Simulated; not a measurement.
Trial inputs on CrBr2

All trials start from this input:

```yaml
crystal:
  lattice:
    - [3.744669, -1.831055, 0.0]
    - [3.744669, 1.831055, 0.0]
    - [-0.726847, 0.0, 6.465946]
  atoms:
    - { symbol: Cr, position: [0.0, 0.0, 0.0], spin: 3.0 }
    - { symbol: Br, position: [0.645774, 0.645774, 0.233228] }
    - { symbol: Br, position: [0.354226, 0.354226, 0.766772] }
basis:
  ecutwfc: 420
kpoints:
  mp_grid: { grid: [4, 4, 2] }
hamiltonian:
  xc: pbe
scf:
  occupations: { method: gaussian, width: 0.1 }
  lower_state_search: "off"
output:
  forces: true
  stress: true
  eigenvalues: true
  populations: true
magnetization:
  spin_polarized: true
```

Command:

```bash
dft run input.yaml --threads 1 --pin off --max-ram 1331MiB --backend cpu --events-out ev --progress --plain --runs-dir out
```

The run converges in 11 SCF iterations on 14 irreducible k-points: pressure -0.19 GPa, largest force 0.137 eV/Å, gap on the sampled k-points 0.58 eV, cell moment 4.00 μB.

The inputs are trials, many of them unsound on purpose. Their numbers show the effect of the settings and aren't properties of the material. Each trial's input is given as a difference from the reference's; energies are extrapolated to zero smearing where there is one, and pressure is positive in compression.

Question: Trial 1:

```diff
 crystal:
   atoms:
-    - { symbol: Cr, position: [0.0, 0.0, 0.0], spin: 3.0 }
+    - { symbol: Cr, position: [0.0, 0.0, 0.0], spin: 3.86 }
 basis:
-  ecutwfc: 420
+  ecutwfc: "13 Ha"
+  ecutrho_ratio: 12
 kpoints:
-  mp_grid: { grid: [4, 4, 2] }
+  mp_grid: { kspacing: 0.48 }
 scf:
-  occupations: { method: gaussian, width: 0.1 }
+  occupations: { method: methfessel_paxton, width: 0.049 }
 output:
-  forces: true
+  forces: false
```

What happens?

Answer: The run converges in 10 SCF iterations on 17 irreducible k-points: energy 6.61 meV per atom above the reference, pressure -0.20 GPa, gap on the sampled k-points 0.55 eV, cell moment 4.00 μB. It warns that the cutoff lies under the recommended one, 420 eV for these potentials; that the state wasn't tested for a lower one.

Timing: two timed runs behind this (PBE single point; inputs of 3 atoms) took 12 s of wall time each, on one thread (processor not recorded). The program was a development build.
